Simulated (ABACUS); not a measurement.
## LiBr under changes of volume

One of the cells (20.812 Å³/atom); the others are scaled copies at fixed shape and fractional positions:

```xyz
2
Lattice="0.0000 2.7506 2.7506 2.7506 0.0000 2.7506 2.7506 2.7506 0.0000" Properties=species:S:1:pos:R:3 pbc="T T T"
Br    2.7506    2.7506    2.7506
Li    0.0000    0.0000    0.0000
```

* Program: ABACUS 3.10.1
* Functional: PBE
* Potentials or basis: PseudoDojo NC SR 0.4.1 PBE standard
* Cutoff: 1361 eV
* Density cutoff: 5442 eV
* Basis: DZP LCAO (the cutoffs set its grid)
* k mesh: 8 × 8 × 8
* Occupations: fermi-dirac, width 0.05 eV
* Spin: no spin polarisation

| volume (Å³/atom) | energy over the lowest point (meV/atom) | pressure (GPa) | gap on the mesh (eV) |
| --- | --- | --- | --- |
| 19.563 | 11.28 | 2.4 | 5.40 |
| 19.979 | 5.93 | 1.7 | 5.30 |
| 20.395 | ? | ? | ? |
| 20.812 | 0.46 | 0.5 | 5.11 |
| 21.228 | 0.00 | -0.1 | 5.02 |
| 21.644 | 0.85 | -0.6 | 4.94 |
| 22.060 | 2.88 | -1.0 | 4.86 |

Task: What does the run at 20.395 Å³/atom give?

Result: Energy over the lowest point 2.39 meV/atom; pressure 1.0 GPa; gap on the mesh 5.20 eV.

Worked out: A Birch-Murnaghan fit of order 3 (a polynomial in V^(-2/3)) to the other rows has its minimum at 21.16 Å³/atom with B0 = V·E''(V) = 26 GPa and B' = 4.4. It gives 2.39 meV/atom at 20.395 Å³/atom, against the run's 2.39, and -dE/dV = 1.0 GPa, against 1.0. A straight line through the other rows of the gap, of slope -4.51 eV per unit of ln V (its deformation potential), gives 5.21 eV, against the run's 5.20.

Energies are extrapolated to zero smearing.

Caveats: the atomic orbitals were generated for these runs and aren't a published set; the basis of atomic orbitals isn't converged, which shifts pressures, moduli and gaps.

Spin-orbit coupling on Br is left out.

Cost: 7 timed runs behind this (PBE equation of state; inputs of 2 atoms) needed 2.2 to 2.4 s of wall time each (median 2.2 s), on 4 MPI ranks of AMD EPYC 7B13 (Zen 3). Launch command: `OMP_NUM_THREADS=1 mpirun -np 4 abacus > log`. The hosts were shared with other jobs.
